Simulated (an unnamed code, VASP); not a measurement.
# Cross-check of V between VASP and the unnamed code, part 2 of 2

One calculation is typed for both programs; each brings its own data sets. How far apart do they land? The two relaxations start from unlike cells of this crystal (the structure described is the unnamed code's start), so only their ends are compared.

VASP 6.6.1 and the unnamed code.

So far: Set-up; the unnamed code: relaxation of cell and atoms, r2SCAN with rVV10.

### 3. VASP: relaxation of cell and atoms, r2SCAN with rVV10

Level of this step: r2SCAN with rVV10, no spin polarisation; plane waves and PAW (V_sv) (VASP).

Its own start cell and the same functional, mesh and smearing now go to VASP, with its own data sets.

Lines of VASP's logs that name or quote its potential files are left out.

The input, INCAR:

```
SYSTEM = V
PREC = Accurate
ENCUT = 550
EDIFF = 1E-07
NELM = 120
ISMEAR = 0
SIGMA = 0.1
LREAL = .FALSE.
ALGO = Normal
METAGGA = R2SCAN
LUSE_VDW = .TRUE.
IVDW_NL = 2
BPARAM = 11.95
CPARAM = 0.0093
LASPH = .TRUE.
NBANDS = 12
LORBIT = 11
LWAVE = .FALSE.
LCHARG = .FALSE.
ISIF = 3
IBRION = 2
NSW = 80
EDIFFG = -0.005
GGA_COMPAT = .FALSE.
NELMIN = 4
LMIXTAU = .TRUE.
KPAR = 4
```

The input, POSCAR:

```
V
1.0
   -1.4887777025      1.4887777025      1.4887777025
    1.4887777025     -1.4887777025      1.4887777025
    1.4887777025      1.4887777025     -1.4887777025
V
1
Direct
    0.0000000000      0.0000000000      0.0000000000
```

The input, KPOINTS:

```
Automatic mesh
0
Gamma
18 18 18
0 0 0
```

PAW data sets: V_sv (PBE family, release 64).

Run with:

```bash
$ mpirun -np 4 vasp_std
```

Numbers of over 12 decimals in the logs are rounded to 6 here.

Log:

```text
[banner, memory and clock lines left out]
running    4 mpi-ranks, on    1 nodes
 distrk:  each k-point on    1 cores,    4 groups
 distr:  one band on    1 cores,    1 groups

 POSCAR found type information on POSCAR V
 POSCAR found :  1 types and       1 ions
|                                                                             |
|               ----> ADVICE to this user running VASP <----                  |
|                                                                             |
|     You have switched on vdW-DFT.                                           |
|     This routine was written and supplied by Jiri Klimes. We recommend      |
|     that you carefully read and cite the following publications:            |
|       J. Klimes, D.R. Bowler, A. Michelides                                 |
|          J. Phys.: Cond Matt. 22 022201 (2010)                              |
|       J. Klimes, D.R. Bowler, A. Michelides                                 |
|          Phys. Rev. B. 83, 195131 (2011)                                    |
|     and references therein.                                                 |
|                                                                             |

|                                                                             |
|               ----> ADVICE to this user running VASP <----                  |
|                                                                             |
|     You enforced a specific xc type in the INCAR file but a different       |
|     [... a line on the potential file left out ...]
|     I HOPE YOU KNOW WHAT YOU ARE DOING!                                     |
|                                                                             |

 LDA part: xc-table for (None), standard interpolation
 POSCAR, INCAR and KPOINTS ok, starting setup
 FFT: planning ... GRIDC
 FFT: planning ... GRID_SOFT
 FFT: planning ... GRID
 WAVECAR not read
 entering main loop
       N       E                     dE             d eps       ncg     rms          rms(c)
Total rVV10 correction in eV:      0.3141495    13.0000165
Total rVV10 correction in eV:      0.3141495    13.0000165
Total rVV10 correction in eV:      0.3141495    13.0000165
Total rVV10 correction in eV:      0.3141495    13.0000165
DAV:   1     0.905576581314E+02    0.90558E+02   -0.74415E+03  4688   0.127E+03
DAV:   2    -0.171656312615E+02   -0.10772E+03   -0.10462E+03  4776   0.351E+02
DAV:   3    -0.186127420025E+02   -0.14471E+01   -0.14434E+01  5180   0.476E+01
DAV:   4    -0.186204459224E+02   -0.77039E-02   -0.77038E-02  5068   0.371E+00
DAV:   5    -0.186205462955E+02   -0.10037E-03   -0.10037E-03  5124   0.401E-01    0.235E+01
Total rVV10 correction in eV:      0.2883739    13.0000160
Total rVV10 correction in eV:      0.2883739    13.0000160
Total rVV10 correction in eV:      0.2883739    13.0000160
Total rVV10 correction in eV:      0.2883739    13.0000160
DAV:   6    -0.135222801512E+02    0.50983E+01   -0.83354E+00  4832   0.508E+01    0.357E+00
Total rVV10 correction in eV:      0.2906142    13.0000159
Total rVV10 correction in eV:      0.2906142    13.0000159
Total rVV10 correction in eV:      0.2906142    13.0000159
Total rVV10 correction in eV:      0.2906142    13.0000159
DAV:   7    -0.138581845207E+02   -0.33590E+00   -0.70723E-01  4752   0.139E+01    0.257E+00
Total rVV10 correction in eV:      0.2850788    13.0000159
Total rVV10 correction in eV:      0.2850788    13.0000159
Total rVV10 correction in eV:      0.2850788    13.0000159
Total rVV10 correction in eV:      0.2850788    13.0000159
DAV:   8    -0.138226012222E+02    0.35583E-01   -0.15250E-01  4984   0.666E+00    0.102E+00
Total rVV10 correction in eV:      0.2846675    13.0000159
Total rVV10 correction in eV:      0.2846675    13.0000159
Total rVV10 correction in eV:      0.2846675    13.0000159
Total rVV10 correction in eV:      0.2846675    13.0000159
DAV:   9    -0.138504553259E+02   -0.27854E-01   -0.13521E-02  4796   0.164E+00    0.855E-01
Total rVV10 correction in eV:      0.2853731    13.0000159
Total rVV10 correction in eV:      0.2853731    13.0000159
Total rVV10 correction in eV:      0.2853731    13.0000159
Total rVV10 correction in eV:      0.2853731    13.0000159
DAV:  10    -0.138466406037E+02    0.38147E-02   -0.80564E-03  4792   0.150E+00    0.148E-01
Total rVV10 correction in eV:      0.2857111    13.0000159
Total rVV10 correction in eV:      0.2857111    13.0000159
Total rVV10 correction in eV:      0.2857111    13.0000159
Total rVV10 correction in eV:      0.2857111    13.0000159
DAV:  11    -0.138475323269E+02   -0.89172E-03   -0.13817E-03  4864   0.481E-01    0.737E-02
Total rVV10 correction in eV:      0.2857270    13.0000159
[...]
Total rVV10 correction in eV:      0.2856670    13.0000159
Total rVV10 correction in eV:      0.2856670    13.0000159
Total rVV10 correction in eV:      0.2856670    13.0000159
DAV:  15    -0.138462855370E+02    0.56288E-05   -0.52817E-07  4928   0.115E-02    0.103E-03
Total rVV10 correction in eV:      0.2856665    13.0000159
Total rVV10 correction in eV:      0.2856665    13.0000159
Total rVV10 correction in eV:      0.2856665    13.0000159
Total rVV10 correction in eV:      0.2856665    13.0000159
DAV:  16    -0.138462866260E+02   -0.10890E-05   -0.36296E-08  2468   0.218E-03    0.283E-04
[...]
Total rVV10 correction in eV:      0.2857623    13.0000159
Total rVV10 correction in eV:      0.2857623    13.0000159
Total rVV10 correction in eV:      0.2857623    13.0000159
Total rVV10 correction in eV:      0.2857623    13.0000159
DAV:   4    -0.138462812661E+02    0.57012E-05   -0.69949E-06  4824   0.291E-02    0.481E-03
Total rVV10 correction in eV:      0.2857552    13.0000159
Total rVV10 correction in eV:      0.2857552    13.0000159
Total rVV10 correction in eV:      0.2857552    13.0000159
Total rVV10 correction in eV:      0.2857552    13.0000159
DAV:   5    -0.138462868544E+02   -0.55882E-05   -0.36305E-06  4800   0.236E-02    0.231E-03
Total rVV10 correction in eV:      0.2857562    13.0000159
Total rVV10 correction in eV:      0.2857562    13.0000159
Total rVV10 correction in eV:      0.2857562    13.0000159
Total rVV10 correction in eV:      0.2857562    13.0000159
DAV:   6    -0.138462852497E+02    0.16046E-05   -0.23220E-07  4784   0.671E-03    0.433E-04
Total rVV10 correction in eV:      0.2857558    13.0000159
Total rVV10 correction in eV:      0.2857558    13.0000159
Total rVV10 correction in eV:      0.2857558    13.0000159
Total rVV10 correction in eV:      0.2857558    13.0000159
DAV:   7    -0.138462868866E+02   -0.16368E-05   -0.60153E-08  2900   0.359E-03    0.198E-04
Total rVV10 correction in eV:      0.2857557    13.0000159
Total rVV10 correction in eV:      0.2857557    13.0000159
Total rVV10 correction in eV:      0.2857557    13.0000159
Total rVV10 correction in eV:      0.2857557    13.0000159
DAV:   8    -0.138462864078E+02    0.47878E-06   -0.54604E-09  2340   0.114E-03    0.657E-05
Total rVV10 correction in eV:      0.2857557    13.0000159
Total rVV10 correction in eV:      0.2857557    13.0000159
Total rVV10 correction in eV:      0.2857557    13.0000159
Total rVV10 correction in eV:      0.2857557    13.0000159
DAV:   9    -0.138462865070E+02   -0.99175E-07   -0.42767E-10  2340   0.351E-04
Total rVV10 correction in eV:      0.2857558    13.0000159
Total rVV10 correction in eV:      0.2857558    13.0000159
Total rVV10 correction in eV:      0.2857558    13.0000159
Total rVV10 correction in eV:      0.2857558    13.0000159
Total rVV10 correction in eV:      0.2857557    13.0000159
Total rVV10 correction in eV:      0.2857557    13.0000159
Total rVV10 correction in eV:      0.2857557    13.0000159
Total rVV10 correction in eV:      0.2857557    13.0000159
   2 F= -.13846287E+02 E0= -.13842212E+02  d E =0.211243E-06
 trial-energy change:    0.000000  1 .order    0.000001   -0.000004    0.000005
 step:   0.5007(harm=  0.4302)  dis= 0.00000  next Energy=   -13.846288 (dE=-0.105E-05)
 bond charge predicted
       N       E                     dE             d eps       ncg     rms          rms(c)
Total rVV10 correction in eV:      0.2857614    13.0000159
Total rVV10 correction in eV:      0.2857614    13.0000159
Total rVV10 correction in eV:      0.2857614    13.0000159
Total rVV10 correction in eV:      0.2857614    13.0000159
DAV:   1    -0.138463199636E+02   -0.33556E-04   -0.51721E-04  4688   0.398E-01    0.629E-02
Total rVV10 correction in eV:      0.2856875    13.0000159
Total rVV10 correction in eV:      0.2856875    13.0000159
Total rVV10 correction in eV:      0.2856875    13.0000159
Total rVV10 correction in eV:      0.2856875    13.0000159
DAV:   2    -0.138462855600E+02    0.34404E-04   -0.74974E-05  4720   0.150E-01    0.132E-02
Total rVV10 correction in eV:      0.2856972    13.0000159
Total rVV10 correction in eV:      0.2856972    13.0000159
Total rVV10 correction in eV:      0.2856972    13.0000159
Total rVV10 correction in eV:      0.2856972    13.0000159
DAV:   3    -0.138462873854E+02   -0.18254E-05   -0.11488E-06  4688   0.129E-02    0.643E-03
Total rVV10 correction in eV:      0.2857077    13.0000159
Total rVV10 correction in eV:      0.2857077    13.0000159
Total rVV10 correction in eV:      0.2857077    13.0000159
Total rVV10 correction in eV:      0.2857077    13.0000159
DAV:   4    -0.138462871672E+02    0.21820E-06   -0.17349E-06  4824   0.145E-02    0.241E-03
Total rVV10 correction in eV:      0.2857113    13.0000159
Total rVV10 correction in eV:      0.2857113    13.0000159
Total rVV10 correction in eV:      0.2857113    13.0000159
Total rVV10 correction in eV:      0.2857113    13.0000159
DAV:   5    -0.138462873690E+02   -0.20178E-06   -0.90091E-07  4800   0.117E-02    0.116E-03
Total rVV10 correction in eV:      0.2857108    13.0000159
Total rVV10 correction in eV:      0.2857108    13.0000159
Total rVV10 correction in eV:      0.2857108    13.0000159
Total rVV10 correction in eV:      0.2857108    13.0000159
DAV:   6    -0.138462883322E+02   -0.96322E-06   -0.55384E-08  2904   0.336E-03    0.242E-04
Total rVV10 correction in eV:      0.2857110    13.0000159
Total rVV10 correction in eV:      0.2857110    13.0000159
Total rVV10 correction in eV:      0.2857110    13.0000159
Total rVV10 correction in eV:      0.2857110    13.0000159
DAV:   7    -0.138462875379E+02    0.79429E-06   -0.17480E-08  2340   0.194E-03    0.122E-04
Total rVV10 correction in eV:      0.2857110    13.0000159
Total rVV10 correction in eV:      0.2857110    13.0000159
Total rVV10 correction in eV:      0.2857110    13.0000159
Total rVV10 correction in eV:      0.2857110    13.0000159
DAV:   8    -0.138462877608E+02   -0.22286E-06   -0.11045E-09  2340   0.457E-04    0.161E-05
Total rVV10 correction in eV:      0.2857110    13.0000159
Total rVV10 correction in eV:      0.2857110    13.0000159
Total rVV10 correction in eV:      0.2857110    13.0000159
Total rVV10 correction in eV:      0.2857110    13.0000159
DAV:   9    -0.138462877261E+02    0.34622E-07   -0.72467E-11  2340   0.137E-04
Total rVV10 correction in eV:      0.2857110    13.0000159
Total rVV10 correction in eV:      0.2857110    13.0000159
Total rVV10 correction in eV:      0.2857110    13.0000159
Total rVV10 correction in eV:      0.2857110    13.0000159
Total rVV10 correction in eV:      0.2857110    13.0000159
Total rVV10 correction in eV:      0.2857110    13.0000159
Total rVV10 correction in eV:      0.2857110    13.0000159
Total rVV10 correction in eV:      0.2857110    13.0000159
   3 F= -.13846288E+02 E0= -.13842217E+02  d E =-.100795E-05
 curvature:  -0.21 expect dE=-0.314E-07 dE for cont linesearch -0.314E-07
 trial: gam= 0.00000 g(F)=  0.127E-61 g(S)=  0.148E-06 ort =-0.768E-06 (trialstep = 0.900E+00)
 search vector abs. value=  0.148E-06
 reached required accuracy - stopping structural energy minimisation
```

From OUTCAR (step 3):

```text
ion  position               nearest neighbor table
   1  0.000  0.000  0.000-

  LATTYP: Found a body centered cubic cell.
 ALAT       =     2.9775554050

 Subroutine GETGRP returns: Found 48 space group operations
 (whereof 48 operations were pure point group operations)

The static configuration has the point symmetry O_h .

 Found    195 irreducible k-points:

   k-points           NKPTS =    195   k-points in BZ     NKDIM =    195   number of bands    NBANDS=     12

   dimension x,y,z NGX =    20 NGY =   20 NGZ =   20
   dimension x,y,z NGXF=    40 NGYF=   40 NGZF=   40

   ENCUT  =  550.0 eV  40.42 Ry    6.36 a.u.   4.93  4.93  4.93*2*pi/ulx,y,z

   NELECT =      13.0000    total number of electrons

 k-points in reciprocal lattice and weights: Automatic mesh
   0.00000000  0.00000000  0.00000000       0.000
   0.05555556  0.00000000  0.00000000       0.002
   0.11111111  0.00000000  0.00000000       0.002
   0.16666667  0.00000000  0.00000000       0.002
   0.22222222  0.00000000  0.00000000       0.002
   0.27777778  0.00000000  0.00000000       0.002
   0.33333333  0.00000000  0.00000000       0.002
   0.38888889  0.00000000  0.00000000       0.002
   0.44444444  0.00000000  0.00000000       0.002
[...]
0.50000000  0.50000000  0.44444444       0.002
   0.50000000  0.50000000  0.50000000       0.000

 average (electrostatic) potential at core
       1 -74.7498

 E-fermi :   9.9060

 k-point     1 :       0.0000    0.0000    0.0000
  band No.  band energies     occupation
      1     -56.3772      2.00000
      2     -28.4942      2.00000
      3     -28.4942      2.00000
      4     -28.4942      2.00000
      5       2.7818      2.00000
      6      10.3966      0.00000
      7      10.3966      0.00000
      8      10.3966      0.00000
      9      12.6314      0.00000
     10      12.6314      0.00000
    ...

 k-point     2 :       0.0556    0.0000    0.0000
  band No.  band energies     occupation
      1     -56.3706      2.00000
      2     -28.5259      2.00000
      3     -28.5037      2.00000
      4     -28.4945      2.00000
      5       2.9154      2.00000
      6      10.3381      0.00000
      7      10.3832      0.00000
      8      10.4909      0.00000
      9      12.5624      0.00000
     10      12.6346      0.00000
    ...

 k-point     3 :       0.1111    0.0000    0.0000
  band No.  band energies     occupation
      1     -56.3514      2.00000
      2     -28.6163      2.00000
      3     -28.5309      2.00000
      4     -28.4952      2.00000
      5       3.3048      2.00000
      6      10.1730      0.00016
      7      10.3245      0.00000
      8      10.7682      0.00000
      9      12.4020      0.00000
     10      12.6467      0.00000
    ...

  Total       -0.0010115     -0.0010115     -0.0010115      0.0000000     -0.0000000      0.0000000
  in kB       -0.1227301     -0.1227301     -0.1227301      0.0000000     -0.0000000      0.0000000
  external PRESSURE =      -0.1227301 kB  Pullay stress =       0.0000000 kB

  energy-cutoff  :      550.00
  volume of cell :       13.20
      direct lattice vectors                 reciprocal lattice vectors
    -1.488966313  1.488966313  1.488966313     0.000000000  0.335803433  0.335803433
     1.488966313 -1.488966313  1.488966313     0.335803433  0.000000000  0.335803433
     1.488966313  1.488966313 -1.488966313     0.335803433  0.335803433  0.000000000

 POSITION                                       TOTAL-FORCE (eV/Angst)
 -----------------------------------------------------------------------------------
     -0.00000      0.00000      0.00000         0.000000     -0.000000      0.000000
 -----------------------------------------------------------------------------------
    total drift:                                0.000000     -0.000000      0.000000

  FREE ENERGIE OF THE ION-ELECTRON SYSTEM (eV)
  ---------------------------------------------------
  free  energy   TOTEN  =       -13.8462877261 eV

  energy  without entropy=      -13.8381459176  energy(sigma->0) =      -13.84221682

 reached required accuracy - stopping structural energy minimisation

 total charge
# of ion       s       p       d       tot
------------------------------------------
    1        2.345   6.242   3.068  11.655

[... 3 further parts left out ...]
```

CONTCAR:

```
V
   1.00000000000000
    -1.4889663127006654    1.4889663127006654    1.4889663127006654
     1.4889663127006654   -1.4889663127006654    1.4889663127006654
     1.4889663127006654    1.4889663127006654   -1.4889663127006654
  V
     1
Direct
     0.0000000000000000    0.0000000000000000    0.0000000000000000
```

This run has no spin polarisation, so a moment on V, if there is one, isn't seen. Its electron count is odd, so without a moment it is a metal by construction. The PAW data sets were made with PBE, which is usual practice but a small mismatch for other functionals. The run keeps the 48 symmetry operations of its start, so it cannot find a distortion of lower symmetry.

### 4. Comparison

Known differences besides the potentials themselves: VASP keeps PBE cores, the unnamed code makes them for the functional; the cutoff is 520 eV in the unnamed code and 550 eV in VASP; the unnamed code adds a Pulay correction to the stress that steers its cell, VASP none. Total energies have different zeros and are not compared.

Both answers:

| quantity | unnamed code | VASP | difference |
| --- | --- | --- | --- |
| volume (Å³) | 13.15 | 13.20 | -0.38 % |
| edge a after relaxation, in the typed setting (Å) | 2.576 | 2.579 | -0.13 % |

### 5. Outcome

```json
{
 "difference in volume (relaxation of cell and atoms, r2SCAN with rVV10)": "-0.38 %"
}
```

**Reading.** The difference in volume is -0.38 % (relaxation of cell and atoms, r2SCAN with rVV10), within the 1.2 % picked in this series as the mark of a large difference, as far as the stopping tolerances let one tell. VASP runs on this material, other cells and data sets included, that failed, so that no pair exists: relaxation of cell and atoms, r2SCAN (timeout). How closely two codes agree says nothing of how well the functional describes the real material.

[Lines on the potential files, build, host, timing and source positions are cut from VASP's logs without a mark.]

[Logs are printed without paths, hosts, clocks, repeated set-up lines and the standing remarks that a program may print on its own settings, such as how far it seeks lower states.]

[Hosts, paths, dates, database ids (printed as entryN), source tags and the programs' standing remarks are cut or masked in the printed files.]

[VASP runs that did not converge can be left out without a line of their own.]
